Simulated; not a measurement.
# ZrPt3: pressure against volume per atom

Periodic Kohn-Sham DFT of a crystal at fixed atoms; pressure and stress are positive in compression; the energy is the free energy less that of spherical unpolarised free atoms; site moments are those in the method's own spheres, positive along +z. The results are calculated, by an electronic-structure code.

Cell of the first row (space group Pm-3m, No. 221):
```
ZrPt3
1.0
      3.9085     0.0000     0.0000
      0.0000     3.9085     0.0000
      0.0000     0.0000     3.9085
Zr Pt
1 3
Direct
  0.00000 0.00000 0.00000
  0.00000 0.50000 0.50000
  0.50000 0.00000 0.50000
  0.50000 0.50000 0.00000
```

Settings of every row: method all-electron PAW; functional LDA; relativity scalar; k mesh 9x9x9; filling fermi-dirac; smearing width 0.08 eV; nucleus gaussian.

Atom start moment: 0 on all atoms.

Limits: no spin-orbit coupling on heavy atoms.

| row | volume per atom (Å³) | pressure (GPa) |
| --- | --- | --- |
| 1 | 14.927 | 14.336 |
| 2 | 15.245 | 7.651 |
| 3 | 15.563 | 1.718 |
| 4 | 15.721 | -0.993 |
| 5 | 15.88 | -3.547 |
| 6 | 16.039 | -5.952 |
| 7 | 16.198 | ? |
| 8 | 16.516 | -12.355 |
| 9 | 16.833 | -16.018 |

Question: what pressure should row 7 give?

Worked fit of pressure. Take u = (V_r/V)^(2/3) − 1 with V_r = 15.8 Å³ an atom, which is twice the finite (Eulerian) strain; such expansions in the strain, on which the Birch-Murnaghan equation of state is built, carry the rest volume and the bulk modulus. The shown rows have u = 0.03862, 0.02413, 0.01013, 0.00335, -0.00336, -0.00996, -0.02911, -0.04134. Least squares give pressure = −2.2769 + 381.119 × u + 1226.83 × u² + 1134 × u³ GPa; a parabola predicts inner rows, each left out in turn, worse (root mean square 0.018 against 0.0071 GPa). The rows lie off it by -0.001, 0.001, 0.007, -0.007, -0.003, 0.000, 0.005, -0.002 (root mean square 0.0042 GPa). The pressure vanishes at u = 0.0059, or V = 15.66 Å³ an atom, and there the bulk modulus at fixed shape and fractions is B = −V dP/dV = (2/3)(1 + u) dP/du = 265 GPa. The withheld row has u = -0.01645, so the fit gives −2.2769 + 381.119 × (-0.01645) + 1226.83 × (-0.01645)² + 1134 × (-0.01645)³ = -8.219 GPa.

The calculation gave -8.217 GPa. The fit lies 0.002 GPa (0.0066 % of the column's range) below it; its largest miss of a shown row is 0.007 GPa.

Run times: 9 timed runs behind this (inputs of 4 atoms) took 19 to 43 s of wall time each (median 24 s), on one thread of Arm Neoverse V1 or Intel Xeon Platinum 8488C (Sapphire Rapids). Launch command: `dft run input.yaml --threads 1 --pin off --max-ram 4096MiB --backend cpu --events-out ev --progress --plain --runs-dir out`. The hosts were shared, and the program was a development build.
